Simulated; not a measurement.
SiO2: relaxation of cell and atoms with BLYP+D3(BJ)

SiO2:

```xyz
6
Lattice="-2.4773 2.4773 3.6557 2.4773 -2.4773 3.6557 2.4773 2.4773 -3.6557" Properties=species:S:1:pos:R:3 pbc="T T T"
Si    0.0000    2.4773    1.8278
Si    0.0000    0.0000    0.0000
O    -0.4795    3.7159    0.9139
O    -1.2386    1.9978    2.7418
O     1.2386    2.9568    2.7418
O     0.4795    1.2386    0.9139
```

The cell comes from a database or a generator and needn't be the stable form of this composition.

```yaml
Program: an electronic-structure code
Task: relaxation of cell and atoms
Functional: BLYP
Dispersion: D3(BJ)
Potentials_or_basis: built-in PAW
Cutoff: "420 eV (not typed: the program's choice for these potentials)"
k_mesh: 8 × 8 × 8
Occupations: fermi-dirac, width 0.05 eV
Spin: no spin polarisation
```

The relaxed volume is 14.42 Å³/atom. The relaxed cell is a = 5.026 Å, b = 5.026 Å, c = 5.026 Å, α = 122.24°, β = 122.24°, γ = 86.16°. The space group after relaxing (to 0.05 Å) is I-42d (No. 122). The energy gained by relaxing is 6.2 meV/atom and the ionic steps are 10. The pressure after relaxing is 0.0 GPa and the band gap on the k mesh is 6.01 eV, direct.

Step by step:
| step | energy change (eV) | largest force (eV/Å) | volume (Å³) |
| --- | --- | --- | --- |
| 1 | 0.0000 | 0.2910 | 89.74 |
| 2 | -0.0088 | 0.2068 | 90.25 |
| 3 | -0.0158 | 0.0760 | 90.72 |
| 4 | -0.0213 | 0.0586 | 90.28 |
| 5 | -0.0420 | 0.0125 | 87.82 |
| 6 | -0.0454 | 0.0085 | 87.10 |
| 7 | -0.0454 | 0.0000 | 87.12 |
| 8 | -0.0370 | 0.0002 | 87.12 |
| 9 | -0.0397 | 0.0007 | 86.54 |
| 10 | -0.0375 | 0.0008 | 86.54 |

Final structure:
```xyz
6
Lattice="-2.4276 2.4276 3.6713 2.4276 -2.4276 3.6713 2.4276 2.4276 -3.6713" Properties=species:S:1:pos:R:3 pbc="T T T"
Si    0.0000    2.4276    1.8356
Si    0.0000    0.0000    0.0000
O    -0.5727    3.6414    0.9178
O    -1.2138    1.8549    2.7535
O     1.2138    3.0003    2.7535
O     0.5727    1.2138    0.9178
```

Levels at points of the mesh, in eV from the valence-band top:
```csv
k point,band 13,band 14,band 15,band 16,band 17,band 18,band 19,band 20
"(0.00, 0.00, 0.00)",-1.29,-0.93,0.00,0.00,6.01,8.85,11.21,11.37
"(0.00, 0.00, -0.50)",-0.75,-0.75,-0.23,-0.23,9.41,9.41,10.21,10.21
"(0.00, -0.50, 0.00)",-1.25,-0.68,-0.28,-0.18,8.32,9.24,10.05,10.26
"(-0.50, -0.50, -0.50)",-1.43,-1.43,-0.16,-0.16,9.05,9.05,9.87,9.87
```

Run time: 56 s on 2 threads of Arm Neoverse V2, on a shared host, peak memory 0.4 GiB.

Caveat: the plane-wave basis is chosen anew once the cell has moved, so the energies of steps on either side of that aren't comparable; the pressure holds a Pulay correction of +0.7 GPa for the finite cutoff; the PAW data sets come from PBE, with cores solved anew for the run's functional, which leaves a small shift of forces and pressure. As with any semilocal functional, this BLYP gap is likely too small.
